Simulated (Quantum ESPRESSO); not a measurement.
# TiSi (Cmmm) in Quantum ESPRESSO: further runs

Runs on TiSi. Level: PBE. Tasks: band structure.

Program: Quantum ESPRESSO 7.5. These are calculated values, not measurements. Logs are shortened: lines on timing, memory, paths and dates and some standing lists are left out, and cuts for length are marked.

## (1) The crystal as given

It takes space group Cmmm (No. 65, orthorhombic). The conventional cell has a = 3.632 Å, b = 4.235 Å, c = 3.804 Å, α = 90.00°, β = 90.00°, γ = 90.00°. Ti (site symmetry mmm) has 8 Si at 2.63 to 2.85 Å and 4 Ti at 2.79 Å as nearest neighbours. Around Si (site symmetry mmm) lie 8 Ti at 2.63 to 2.85 Å and 4 Si at 2.79 Å.

The cell comes from a database or a generator and needn't be the stable form of this composition.

## (2) Band structure, PBE

pw.in

```
&CONTROL
  calculation = 'scf'
  prefix = 'pwscf'
  outdir = './tmp'
  pseudo_dir = './pseudo'
  tprnfor = .true.
  tstress = .true.
  disk_io = 'low'
/
&SYSTEM
  ibrav = 0
  nat = 2
  ntyp = 2
  ecutwfc = 84
  nbnd = 14
  occupations = 'smearing'
  smearing = 'fd'
  degauss = 0.00367493
/
&ELECTRONS
  conv_thr = 4d-10
  electron_maxstep = 120
  mixing_beta = 0.5
/
ATOMIC_SPECIES
Ti    47.8670 Ti.upf
Si    28.0850 Si.upf
CELL_PARAMETERS angstrom
   1.8161780000   -2.1176240000    0.0000000000
   1.8161780000    2.1176240000    0.0000000000
   0.0000000000    0.0000000000    3.8039340000
ATOMIC_POSITIONS angstrom
Ti     1.8161780000    0.0000000000    0.0000000000
Si     0.0000000000    0.0000000000    1.9019670000
K_POINTS automatic
10 10 7 0 0 0
```

bands.in

```
&CONTROL
  calculation = 'bands'
  prefix = 'pwscf'
  outdir = './tmp'
  pseudo_dir = './pseudo'
  disk_io = 'low'
  verbosity = 'high'
/
&SYSTEM
  ibrav = 0
  nat = 2
  ntyp = 2
  ecutwfc = 84
  nbnd = 14
  occupations = 'smearing'
  smearing = 'fd'
  degauss = 0.00367493
/
&ELECTRONS
  conv_thr = 1d-08
  electron_maxstep = 120
  mixing_beta = 0.5
  diago_full_acc = .true.
/
ATOMIC_SPECIES
Ti    47.8670 Ti.upf
Si    28.0850 Si.upf
CELL_PARAMETERS angstrom
   1.8161780000   -2.1176240000    0.0000000000
   1.8161780000    2.1176240000    0.0000000000
   0.0000000000    0.0000000000    3.8039340000
ATOMIC_POSITIONS angstrom
Ti     1.8161780000    0.0000000000    0.0000000000
Si     0.0000000000    0.0000000000    1.9019670000
K_POINTS crystal
60
 0.0000000000  0.0000000000  0.0000000000 1
 0.0619843472  0.0619843472  0.0000000000 1
 0.1239686944  0.1239686944  0.0000000000 1
 0.1859530416  0.1859530416  0.0000000000 1
 0.2479373888  0.2479373888  0.0000000000 1
 0.3099217360  0.3099217360  0.0000000000 1
 0.3719060831  0.3719060831  0.0000000000 1
 0.4338904303  0.4338904303  0.0000000000 1
 0.3254178228  0.4504178228  0.0000000000 1
 0.2169452152  0.4669452152  0.0000000000 1
 0.1084726076  0.4834726076  0.0000000000 1
 0.0000000000  0.5000000000  0.0000000000 1
 0.0000000000  0.5000000000  0.1666666667 1
 0.0000000000  0.5000000000  0.3333333333 1
 0.0000000000  0.5000000000  0.5000000000 1
 0.1084726076  0.4834726076  0.5000000000 1
 0.2169452152  0.4669452152  0.5000000000 1
 0.3254178228  0.4504178228  0.5000000000 1
 0.4338904303  0.4338904303  0.5000000000 1
 0.3796541265  0.3796541265  0.5000000000 1
 0.3254178228  0.3254178228  0.5000000000 1
 0.2711815190  0.2711815190  0.5000000000 1
 0.2169452152  0.2169452152  0.5000000000 1
 0.1627089114  0.1627089114  0.5000000000 1
 0.1084726076  0.1084726076  0.5000000000 1
 0.0542363038  0.0542363038  0.5000000000 1
 0.0000000000  0.0000000000  0.5000000000 1
 0.0000000000  0.0000000000  0.3750000000 1
 0.0000000000  0.0000000000  0.2500000000 1
 0.0000000000  0.0000000000  0.1250000000 1
 0.0000000000  0.0000000000  0.0000000000 1
-0.0625000000  0.0625000000  0.0000000000 1
-0.1250000000  0.1250000000  0.0000000000 1
-0.1875000000  0.1875000000  0.0000000000 1
-0.2500000000  0.2500000000  0.0000000000 1
-0.3125000000  0.3125000000  0.0000000000 1
-0.3750000000  0.3750000000  0.0000000000 1
-0.4375000000  0.4375000000  0.0000000000 1
-0.5000000000  0.5000000000  0.0000000000 1
-0.4338904303  0.5661095697  0.0000000000 1
-0.4338904303  0.5661095697  0.1250000000 1
-0.4338904303  0.5661095697  0.2500000000 1
-0.4338904303  0.5661095697  0.3750000000 1
-0.4338904303  0.5661095697  0.5000000000 1
-0.5000000000  0.5000000000  0.5000000000 1
-0.5000000000  0.5000000000  0.4000000000 1
-0.5000000000  0.5000000000  0.3000000000 1
-0.5000000000  0.5000000000  0.2000000000 1
-0.5000000000  0.5000000000  0.1000000000 1
-0.5000000000  0.5000000000  0.0000000000 1
 0.0000000000  0.0000000000  0.5000000000 1
-0.0555555556  0.0555555556  0.5000000000 1
-0.1111111111  0.1111111111  0.5000000000 1
-0.1666666667  0.1666666667  0.5000000000 1
-0.2222222222  0.2222222222  0.5000000000 1
-0.2777777778  0.2777777778  0.5000000000 1
-0.3333333333  0.3333333333  0.5000000000 1
-0.3888888889  0.3888888889  0.5000000000 1
-0.4444444444  0.4444444444  0.5000000000 1
-0.5000000000  0.5000000000  0.5000000000 1
```

Potentials or basis: PseudoDojo 0.4 FR PBE standard.

The run is started by

```
$ OMP_NUM_THREADS=1 pw.x -in pw.in > pw.out
$ OMP_NUM_THREADS=1 pw.x -in bands.in > bands.out
```

pw.out:

```text
This program is part of the open-source Quantum ESPRESSO suite
     for quantum simulation of materials; please cite
[... 9 lines left out ...]
     --------------------
     sticks:   dense  smooth     PW     G-vecs:    dense   smooth      PW
     Sum         743     743    227                20519    20519    3525

     Using Slab Decomposition

     bravais-lattice index     =            0
     lattice parameter (alat)  =       5.2719  a.u.
     unit-cell volume          =     197.4544 (a.u.)^3
     number of atoms/cell      =            2
     number of atomic types    =            2
     number of electrons       =        16.00
     number of Kohn-Sham states=           14
     kinetic-energy cutoff     =      84.0000  Ry
     charge density cutoff     =     336.0000  Ry
     scf convergence threshold =      4.0E-10
     mixing beta               =       0.5000
     number of iterations used =            8  plain     mixing
     Exchange-correlation= PBE
                           (   1   4   3   4   0   0   0)

     celldm(1)=   5.271907  celldm(2)=   0.000000  celldm(3)=   0.000000
     celldm(4)=   0.000000  celldm(5)=   0.000000  celldm(6)=   0.000000

     crystal axes: (cart. coord. in units of alat)
               a(1) = (   0.651013  -0.759067   0.000000 )
               a(2) = (   0.651013   0.759067   0.000000 )
               a(3) = (   0.000000   0.000000   1.363528 )

     reciprocal axes: (cart. coord. in units 2 pi/alat)
               b(1) = (  0.768034 -0.658704  0.000000 )
               b(2) = (  0.768034  0.658704 -0.000000 )
               b(3) = ( -0.000000  0.000000  0.733392 )

     PseudoPot. # 1 for Ti read from file:
     Ti.upf
     Pseudo is Norm-conserving + core correction, Zval = 12.0
     Generated using ONCVPSP code by D. R. Hamann
     Using radial grid of 1586 points,  6 beta functions with:
                l(1) =   0
                l(2) =   0
                l(3) =   1
                l(4) =   1
                l(5) =   2
                l(6) =   2

     PseudoPot. # 2 for Si read from file:
     Si.upf
     Pseudo is Norm-conserving + core correction, Zval =  4.0
     Generated using ONCVPSP code by D. R. Hamann
     Using radial grid of 1528 points,  6 beta functions with:
                l(1) =   0
                l(2) =   0
                l(3) =   1
                l(4) =   1
                l(5) =   2
                l(6) =   2

     atomic species   valence    mass     pseudopotential
     Ti               12.00    47.86700     Ti( 1.00)
     Si                4.00    28.08500     Si( 1.00)

      8 Sym. Ops., with inversion, found

   Cartesian axes

     site n.     atom                  positions (alat units)
         1        Ti     tau(   1) = (   0.6510128   0.0000000   0.0000000  )
         2        Si     tau(   2) = (   0.0000000   0.0000000   0.6817640  )

     number of k points=   124  Fermi-Dirac smearing, width (Ry)=  0.0037

     Number of k-points >= 100: set verbosity='high' to print them.

     Dense  grid:    20519 G-vectors     FFT dimensions: (  32,  32,  45)

     Initial potential from superposition of free atoms

     starting charge      15.9978, renormalised to      16.0000
     Starting wfcs are   14 randomized atomic wfcs

     Self-consistent Calculation

     iteration #  1     ecut=    84.00 Ry     beta= 0.50
     Davidson diagonalization with overlap
     ethr =  1.00E-02,  avg # of iterations =  4.1

     Threshold (ethr) on eigenvalues was too large:
     Diagonalizing with lowered threshold

     Davidson diagonalization with overlap
     ethr =  2.02E-04,  avg # of iterations =  2.9

     total energy              =    -127.23128601 Ry
     estimated scf accuracy    <       0.03608487 Ry

     iteration #  2     ecut=    84.00 Ry     beta= 0.50
     Davidson diagonalization with overlap
     ethr =  2.26E-04,  avg # of iterations =  2.1

     total energy              =    -127.23439819 Ry
     estimated scf accuracy    <       0.00478170 Ry

     iteration #  3     ecut=    84.00 Ry     beta= 0.50
     Davidson diagonalization with overlap
     ethr =  2.99E-05,  avg # of iterations =  3.0

     total energy              =    -127.23502600 Ry
     estimated scf accuracy    <       0.00354874 Ry

     iteration #  4     ecut=    84.00 Ry     beta= 0.50
     Davidson diagonalization with overlap
     ethr =  2.22E-05,  avg # of iterations =  1.5

     total energy              =    -127.23558984 Ry
     estimated scf accuracy    <       0.00017831 Ry

     iteration #  5     ecut=    84.00 Ry     beta= 0.50
     Davidson diagonalization with overlap
     ethr =  1.11E-06,  avg # of iterations =  2.4

     total energy              =    -127.23560049 Ry
     estimated scf accuracy    <       0.00000178 Ry

     iteration #  6     ecut=    84.00 Ry     beta= 0.50
     Davidson diagonalization with overlap
     ethr =  1.11E-08,  avg # of iterations =  3.3

     total energy              =    -127.23560120 Ry
     estimated scf accuracy    <       0.00000015 Ry

     iteration #  7     ecut=    84.00 Ry     beta= 0.50
     Davidson diagonalization with overlap
     ethr =  9.08E-10,  avg # of iterations =  2.1

     total energy              =    -127.23560123 Ry
     estimated scf accuracy    <          4.6E-09 Ry

     iteration #  8     ecut=    84.00 Ry     beta= 0.50
     Davidson diagonalization with overlap
     ethr =  2.90E-11,  avg # of iterations =  2.6

     total energy              =    -127.23560123 Ry
     estimated scf accuracy    <          4.8E-10 Ry

     iteration #  9     ecut=    84.00 Ry     beta= 0.50
     Davidson diagonalization with overlap
     ethr =  3.00E-12,  avg # of iterations =  2.2

     End of self-consistent calculation

     Number of k-points >= 100: set verbosity='high' to print the bands.

     the Fermi energy is    13.3549 ev

!    total energy              =    -127.23560123 Ry
     estimated scf accuracy    <          2.3E-11 Ry
     smearing contrib. (-TS)   =      -0.00064294 Ry
     internal energy E=F+TS    =    -127.23495829 Ry

     The total energy is F=E-TS. E is the sum of the following terms:
     one-electron contribution =     -46.40841582 Ry
     hartree contribution      =      29.96917552 Ry
     xc contribution           =     -20.72037629 Ry
     ewald contribution        =     -90.07534169 Ry

     convergence has been achieved in   9 iterations

     Forces acting on atoms (cartesian axes, Ry/au):

     atom    1 type  1   force =     0.00000000    0.00000000    0.00000000
     atom    2 type  2   force =     0.00000000    0.00000000    0.00000000

     Total force =     0.000000     Total SCF correction =     0.000000

     Computing stress (Cartesian axis) and pressure

          total   stress  (Ry/bohr**3)                   (kbar)     P=        1.17
  -0.00001605  -0.00000000   0.00000000           -2.36       -0.00        0.00
  -0.00000000   0.00000024   0.00000000           -0.00        0.03        0.00
   0.00000000   0.00000000   0.00003962            0.00        0.00        5.83

=------------------------------------------------------------------------------=
   JOB DONE.
=------------------------------------------------------------------------------=
```

Wall time 52 s (1 thread of Arm Neoverse V2, shared host); peak memory 0.11 GiB.

What came out:

```
Free energy            : -1731.1285 eV
Pressure               : 0.1 GPa
Band gap on the k mesh : none (metal or under the smearing width)
```

Stress tensor (GPa, compression positive):
```
-0.24  0.00  0.00
 0.00  0.00  0.00
 0.00  0.00  0.58
```

Levels at the corners of the path, in eV from the Fermi level:
```csv
point,band 5,band 6,band 7,band 8,band 9,band 10,band 11,band 12
Γ,-11.69,-2.37,-1.64,-1.10,1.69,2.37,2.94,5.20
X,-5.85,-3.60,-2.79,-0.69,-0.69,-0.13,3.34,3.84
S,-7.61,-6.29,-2.82,-0.80,1.70,2.36,4.26,4.82
R,-7.88,-4.77,-2.59,-1.68,1.43,1.86,1.88,3.32
A,-4.70,-4.64,-3.65,-1.95,2.06,2.12,2.55,4.14
Z,-10.34,-6.45,-0.80,0.61,0.64,1.72,3.02,7.00
Γ,-11.69,-2.37,-1.64,-1.10,1.69,2.37,2.94,5.20
Y,-5.78,-3.72,-1.49,-1.22,-0.81,-0.28,2.88,3.17
X1,-5.85,-3.60,-2.79,-0.69,-0.69,-0.13,3.34,3.84
A1,-4.70,-4.64,-3.65,-1.95,2.06,2.12,2.55,4.14
T,-4.81,-3.78,-3.33,-3.11,2.17,2.62,2.71,4.10
Y,-5.78,-3.72,-1.49,-1.22,-0.81,-0.28,2.88,3.17
Z,-10.34,-6.45,-0.80,0.61,0.64,1.72,3.02,7.00
T,-4.81,-3.78,-3.33,-3.11,2.17,2.62,2.71,4.10
```

Caveat: fully relativistic files were averaged, which shifts levels by up to tenths of an eV against scalar-relativistic files.

## (3) Band structure, PBE, spin-orbit coupling, no magnetisation

Edit pw.in of step 2 so:

```diff
@@ -14,3 +14,3 @@
   ecutwfc = 84
-  nbnd = 14
+  nbnd = 28
   occupations = 'smearing'
@@ -18,2 +18,4 @@
   degauss = 0.00367493
+  noncolin = .true.
+  lspinorb = .true.
 /
```

Edit bands.in of step 2 so:

```diff
@@ -13,3 +13,3 @@
   ecutwfc = 84
-  nbnd = 14
+  nbnd = 28
   occupations = 'smearing'
@@ -17,2 +17,4 @@
   degauss = 0.00367493
+  noncolin = .true.
+  lspinorb = .true.
 /
```

Potentials or basis: PseudoDojo 0.4 FR PBE standard.

The run is started by

```
$ OMP_NUM_THREADS=1 pw.x -in pw.in > pw.out
$ OMP_NUM_THREADS=1 pw.x -in bands.in > bands.out
```

Run time: 4.1 min. Hardware: 1 thread of Arm Neoverse V2, shared host; peak memory 0.35 GiB.

The run converged. Its results:

```
Free energy            : -1731.1705 eV
Pressure               : 0.1 GPa
Band gap on the k mesh : none (metal or under the smearing width)
```

Stress tensor (GPa, compression positive):
```
-0.23  0.00  0.00
 0.00  0.01  0.00
 0.00  0.00  0.58
```

Levels at the corners of the path, in eV from the Fermi level:
| point | band 12 | band 13 | band 14 | band 15 | band 16 | band 17 | band 18 | band 19 | band 20 | band 21 |
| --- | --- | --- | --- | --- | --- | --- | --- | --- | --- | --- |
| Γ | -2.37 | -1.64 | -1.64 | -1.10 | -1.10 | 1.69 | 1.69 | 2.37 | 2.37 | 2.94 |
| X | -3.60 | -2.79 | -2.79 | -0.70 | -0.70 | -0.69 | -0.69 | -0.13 | -0.13 | 3.34 |
| S | -6.29 | -2.82 | -2.82 | -0.80 | -0.80 | 1.70 | 1.70 | 2.36 | 2.36 | 4.26 |
| R | -4.77 | -2.59 | -2.59 | -1.68 | -1.68 | 1.43 | 1.43 | 1.86 | 1.86 | 1.88 |
| A | -4.64 | -3.65 | -3.65 | -1.95 | -1.95 | 2.06 | 2.06 | 2.12 | 2.12 | 2.55 |
| Z | -6.45 | -0.80 | -0.80 | 0.61 | 0.61 | 0.65 | 0.65 | 1.72 | 1.72 | 3.02 |
| Γ | -2.37 | -1.64 | -1.64 | -1.10 | -1.10 | 1.69 | 1.69 | 2.37 | 2.37 | 2.94 |
| Y | -3.72 | -1.49 | -1.49 | -1.22 | -1.22 | -0.81 | -0.81 | -0.28 | -0.28 | 2.88 |
| X1 | -3.60 | -2.79 | -2.79 | -0.70 | -0.70 | -0.69 | -0.69 | -0.13 | -0.13 | 3.34 |
| A1 | -4.64 | -3.65 | -3.65 | -1.95 | -1.95 | 2.06 | 2.06 | 2.12 | 2.12 | 2.55 |
| T | -3.78 | -3.33 | -3.33 | -3.11 | -3.11 | 2.17 | 2.17 | 2.61 | 2.61 | 2.71 |
| Y | -3.72 | -1.49 | -1.49 | -1.22 | -1.22 | -0.81 | -0.81 | -0.28 | -0.28 | 2.88 |
| Z | -6.45 | -0.80 | -0.80 | 0.61 | 0.61 | 0.65 | 0.65 | 1.72 | 1.72 | 3.02 |
| T | -3.78 | -3.33 | -3.33 | -3.11 | -3.11 | 2.17 | 2.17 | 2.61 | 2.61 | 2.71 |
